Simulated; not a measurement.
The system is MnPt.

```
Pt Mn
1.0
     2.83000    0.00000    0.00000
     0.00000    2.83000    0.00000
     0.00000    0.00000    3.66000
Pt Mn
1 1
Direct
  0.50000 0.50000 0.50000
  0.00000 0.00000 0.00000
```

Base run:

- Program: an electronic-structure code
- Functional: BLYP
- Potentials or basis: built-in PAW
- Cutoff: 420 eV
- Density cutoff: 1680 eV
- k mesh: 9 × 9 × 7
- Occupations: fermi-dirac, width 0.05 eV
- Spin: collinear spin, ferromagnetic start
- Starting moments: [0.0, 4.0] μB

Its results: band gap on the k mesh none (metal or under the smearing width); pressure 12.9 GPa; net moment 4.06 μB per cell; site moments Pt +0.37; Mn +3.64 μB.

Problem. The run is repeated on the same cell with these changes: functional from BLYP to PBEsol. What comes out?

Solution. Band gap on the k mesh none (metal or under the smearing width); pressure -4.1 GPa; net moment 4.13 μB per cell; site moments Pt +0.36; Mn +3.70 μB.

PBEsol binds more tightly than BLYP, so the same cell stands under less pressure.

Caveats: the PAW data sets come from PBE, with cores solved anew for the run's functional, which leaves a small shift of forces and pressure; the potentials were made for another functional, which shifts forces and pressure (some runs).

Not every run made on this cell is shown here.

Wall time of the runs with 2 atoms in the input: BLYP band structure, 6 s on 2 threads of Intel Xeon Platinum 8259CL (Skylake/Cascade Lake); PBEsol band structure, 6.3 s on 2 threads of Arm Neoverse V2. The times give a sense of scale, and aren't a controlled comparison. The hosts were shared with other jobs. The program was a development build.
